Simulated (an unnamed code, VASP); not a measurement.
This is a calculation of HgTe for VASP 6.6.1.

File INCAR:

```
PREC = Accurate
ENCUT = 520
EDIFF = 1E-7
ISMEAR = -1
SIGMA = 0.05
LREAL = F
LASPH = T
NELM = 100
ALGO = Normal
ISIF = 2
LWAVE = F
LCHARG = T
GGA = PE
LELF = T
LVHAR = T
NBANDS = 36
```

Contents of KPOINTS:

```
regular mesh
0
Gamma
  7 7 3
```

File POSCAR:

```
HgTe
1.0
    4.6554375016      0.0000000000      0.0000000000
   -2.3277187508      4.0317271421      0.0000000000
    0.0000000000      0.0000000000     10.4231886400
Hg Te
3 3
Direct
    0.6838584700      0.0000000000      0.3333333333
    0.0000000000      0.6838584700      0.6666666667
    0.3161415300      0.3161415300      0.0000000000
    0.5144290500      0.0000000000      0.8333333333
    0.0000000000      0.5144290500      0.1666666667
    0.4855709500      0.4855709500      0.5000000000
```

Potentials or basis: VASP PAW PBE potentials, release 64 (Hg, Te).

Launch:

```sh
$ cat potpaw_PBE.64/Hg/POTCAR potpaw_PBE.64/Te/POTCAR > POTCAR
$ mpirun -np 1 vasp_std > vasp.out
```

**Question.** Translate it to the unnamed code. Potentials there: unnamed-code PAW.

**Answer.** As run (the cutoff follows the program's own potentials):

The input input.yaml:

```yaml
crystal:
  lattice:
    - [4.6554375016, 0.0, 0.0]
    - [-2.3277187508, 4.0317271421, 0.0]
    - [0.0, 0.0, 10.42318864]
  atoms:
    - { symbol: Hg, position: [0.68385847, 0.0, 0.3333333333] }
    - { symbol: Hg, position: [0.0, 0.68385847, 0.6666666667] }
    - { symbol: Hg, position: [0.31614153, 0.31614153, 0.0] }
    - { symbol: Te, position: [0.51442905, 0.0, 0.8333333333] }
    - { symbol: Te, position: [0.0, 0.51442905, 0.1666666667] }
    - { symbol: Te, position: [0.48557095, 0.48557095, 0.5] }
hamiltonian:
  xc: pbe
  pseudopotentials: { kind: paw }
kpoints:
  mp_grid: { grid: [7, 7, 3] }
scf:
  occupations: { method: fermi_dirac, width: 0.05 }
output:
  forces: true
  stress: true
  eigenvalues: true
```

Potentials or basis: unnamed-code PAW.

Run with:

```sh
$ dft run input.yaml --threads 2 --pin off --max-ram 5120MiB --backend cpu --events-out ev --progress --plain --runs-dir out
```

Both were run:

|  | VASP | unnamed code | unnamed code less VASP |
| --- | --- | --- | --- |
| gap on the k mesh at the Fermi level (eV) | 0.66 | 0.67 | +0.016 |
| least direct gap on the mesh (eV) | 0.81 | 0.82 | +0.012 |
| pressure (GPa) | 1.2 | 1.0 | -0.12 |
| largest component of the traceless stress (GPa) | 0.06 | 0.08 | +0.017 |
| rms of the force components (eV/Å) | 0.074 | 0.060 | -0.0140 |

Atom by atom the forces differ by 0.014 eV/Å (rms over components). The functional is the same, so the differences come from potentials, cutoffs and numerics. The two sets of potentials don't hold the same shells in valence.

Caveats: spin-orbit coupling is left out, which moves the levels of the heavy elements; an odd mesh through Γ misses points on the zone boundary, where band edges often lie (VASP); odd divisions of the mesh miss points on the zone boundary, where band edges often lie, so the gap on the mesh can be too wide (unnamed code).

Cost of the runs:

|  | VASP | unnamed code |
| --- | --- | --- |
| wall time | not given | 8.8 s |
| run on | 1 core | 2 threads |
| processor | Intel Xeon 6975P-C (Granite Rapids) | Intel Xeon at 2.7 GHz |
| launch command | `mpirun -np 1 vasp_std > vasp.out` | `dft run input.yaml --threads 2 --pin off --max-ram 5120MiB --backend cpu --events-out ev --progress --plain --runs-dir out` |

Each run was timed once on a host shared with other jobs, which can slow it. A run may also have computed things that aren't shown. The unnamed code was a development build. These times show the scale of the cost.
